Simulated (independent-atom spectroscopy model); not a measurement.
**Neutron scattering length density of KS**

Material: KS, density 1.933 g/cm³ (from a DFT-relaxed cell). Calculated from tabulated bound coherent scattering lengths (real part) and cross sections, with absorption scaled as 1/v; nuclear scattering only.

Input settings:

```yaml
task: "neutron"
elements: ["K", "S"]
counts: [1, 1]
density: 1.933   # g/cm^3
wavelength: 1.798   # A
hydrogen: "none present"
```

Wavelength 1.798 Å.

- Scattering length density: 1.07 × 10⁻⁶ Å⁻²
- Critical q: 0.00732 Å⁻¹
- Absorption coefficient: 0.0430 cm⁻¹
- Incoherent coefficient: 0.00453 cm⁻¹
- N × coherent cross section (no crystal structure): 0.0443 cm⁻¹
- 1/e length, absorption and incoherent: 210 mm
- X-ray scattering length density at Cu Kα (rₑNΣf₁, Henke): 16.5 × 10⁻⁶ Å⁻²
